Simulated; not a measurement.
Crystal: TePb.

```
Pb Te
1.0
     0.00000    3.23100    3.23100
     3.23100    0.00000    3.23100
     3.23100    3.23100    0.00000
Pb Te
1 1
Direct
  0.00000 0.00000 0.00000
  0.50000 0.50000 0.50000
```

* Program: an electronic-structure code
* Task: relaxation of cell and atoms
* Functional: RPBE
* Dispersion: D3(BJ)
* Potentials or basis: all-electron LAPW, scalar-relativistic
* Basis error allowed: 0.001 eV/atom
* k mesh: 7 × 7 × 7
* Occupations: fermi-dirac, width 0.05 eV
* Spin: no spin polarisation

At the start: volume 33.73 Å³/atom.

Problem. Where does the relaxation end?

Solution. Over 6 steps the energy falls by 271.4 meV/atom and the volume is 26.98 Å³/atom (-20.0 %); space group Fm-3m (No. 225, to 0.05 Å).

Step by step:
| step | energy change (eV) | largest force (eV/Å) | volume (Å³) |
| --- | --- | --- | --- |
| 1 | 0.0000 | 0.0000 | 67.46 |
| 2 | -0.4763 | 0.0000 | 58.07 |
| 3 | -0.5208 | 0.0000 | 51.82 |
| 4 | -0.5426 | 0.0000 | 54.16 |
| 5 | -0.5428 | 0.0000 | 53.96 |
| 6 | -0.5428 | 0.0000 | 53.96 |

Final structure:
```
Pb Te
1.0
     0.00000    2.99918    2.99918
     2.99918    0.00000    2.99918
     2.99918    2.99918    0.00000
Pb Te
1 1
Direct
  0.00000 0.00000 0.00000
  0.50000 0.50000 0.50000
```

Caveat: the volume moved by over 15 %; the volume moved by -20 % from the deposited cell, more than functionals usually miss.

Cost: the RPBE+D3(BJ) cell relaxation behind this (2 atoms in its input) took 16 s of wall time on one thread of Intel Xeon 6975P-C (Granite Rapids), with a peak memory of 0.34 GiB. Command: `dft run input.yaml --threads 1 --pin off --max-ram 3072MiB --backend cpu --events-out ev --progress --plain --runs-dir out`. The host was shared, so the time is rough. The program was a development build.
